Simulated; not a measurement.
Runs of the program on CrCuSe2. The structure is trigonal, space group R3m (No. 160). The conventional cell has a = 3.676 Å, b = 3.676 Å, c = 19.370 Å, α = 90.00°, β = 90.00°, γ = 120.00°. Around Se (site symmetry 3m) lie 3 Cu at 2.54 Å and 3 Cr at 2.54 Å. Se (site symmetry 3m) is surrounded by 1 Cu at 2.27 Å and 3 Cr at 2.54 Å. Cu (site symmetry 3m) has 4 Se at 2.27 to 2.54 Å as nearest neighbours. Cr (site symmetry 3m) has 6 Se at 2.54 Å and 1 Cu at 2.79 Å as nearest neighbours.

```tsv
spin	gap on the mesh (eV)	pressure (GPa)	moment (μB)	largest force (eV/Å)
collinear, ferromagnetic start	0.15	1.8	3.00	0.79
collinear, ferrimagnetic start	0.15	1.8	3.00	0.79
collinear, random start	0.15	1.8	3.00	0.79
collinear, antiferromagnetic start	0.15	1.8	3.00	0.79
off	(a)	-3.9	-	0.79
```

Alike in all rows: task single point; level PBE; potentials or basis built-in PAW; cell as given; k mesh 9 × 9 × 9; cutoff (eV) 420; smearing fermi-dirac 0.05 eV.

Task: Fill in the values left out.

Result: (a) none.

Caveats: odd divisions of the mesh miss points on the zone boundary, where band edges often lie, so the gap on the mesh can be too wide (some runs).

A k mesh can miss the band edges, and the runs leave out spin-orbit coupling on Se.

Cost: 5 timed runs behind this (PBE single point; inputs of 4 atoms) took 9.8 to 48 s of wall time each (median 39 s), on 2 threads of Arm Neoverse V2. Launch command: `dft run input.yaml --threads 2 --pin off --max-ram 5632MiB --backend cpu --events-out ev --progress --plain --runs-dir out`. The hosts were shared, so the times are rough. The program was a development build.
